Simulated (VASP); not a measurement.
Wanted: the native input for a VASP 6.6.1 run.

| Property | Result |
| --- | --- |
| Task | single point |
| Functional | HSE(alpha, omega) |
| Potentials or basis | VASP PAW PBE potentials, release 64 (K_sv, S) |
| Cutoff | 520 eV |
| k mesh | 3 × 3 × 3 |
| Occupations | fermi-dirac, width 0.05 eV |
| Spin | no spin polarisation |
| Screening parameter | 0.15 |
| Grid for exact exchange (PRECFOCK) | Fast |
| Further INCAR settings | ALGO = Normal; EDIFF = 1e-07 |

The system is K2S.

```
K S
1.0
     0.00000    3.70694    3.70694
     3.70694    0.00000    3.70694
     3.70694    3.70694    0.00000
K S
2 1
Cartesian
  1.8535 1.8535 1.8535
  5.5604 5.5604 5.5604
  0.0000 0.0000 0.0000
```

The cell is a database's computed one.

The input as run:

POSCAR

```
K2S
1.0
    0.0000000000      3.7069394613      3.7069394613
    3.7069394613      0.0000000000      3.7069394613
    3.7069394613      3.7069394613      0.0000000000
K S
2 1
Direct
    0.2500000000      0.2500000000      0.2500000000
    0.7500000000      0.7500000000      0.7500000000
    0.0000000000      0.0000000000      0.0000000000
```

INCAR.step1

```
ALGO = Normal
EDIFF = 1E-5
ENCUT = 520
GGA = PE
ISIF = 2
ISMEAR = -1
LASPH = True
LCHARG = False
LREAL = False
LWAVE = True
NELM = 60
PREC = Accurate
SIGMA = 0.05
```

INCAR.step2

```
AEXX = 0.25
ALGO = Normal
EDIFF = 1E-7
ENCUT = 520
GGA = PE
HFSCREEN = 0.15
ISIF = 2
ISMEAR = -1
ISTART = 1
LASPH = True
LCHARG = False
LHFCALC = True
LREAL = False
LWAVE = False
NELM = 60
PREC = Accurate
PRECFOCK = Fast
SIGMA = 0.05
```

KPOINTS

```
k-points
0
Gamma
  3 3 3
```

Potentials or basis: VASP PAW PBE potentials, release 64 (K_sv, S).

The run is started by

```console
$ cat potpaw_PBE.64/K_sv/POTCAR potpaw_PBE.64/S/POTCAR > POTCAR
$ cp INCAR.step1 INCAR
$ mpirun -np 1 vasp_std > vasp.out
$ cp INCAR.step2 INCAR
$ mpirun -np 1 vasp_std > vasp.out
```

Results of the run:

| Quantity | Value |
| --- | --- |
| Pressure | 0.1 GPa |
| Band gap on the k mesh | 3.49 eV, indirect (least direct gap 3.65 eV) |

Caveat: the k mesh is coarse (spacing up to 0.49 Å⁻¹), so the values aren't converged, least of all with exact exchange; the PAW data sets were made with another functional, which shifts forces and pressure a little; an odd mesh through Γ misses points on the zone boundary, where band edges often lie.

It took 2.2 min on 1 thread of Intel(R) Xeon(R) Platinum 8488C (Sapphire Rapids), with other jobs on the host, peak memory 0.33 GiB.
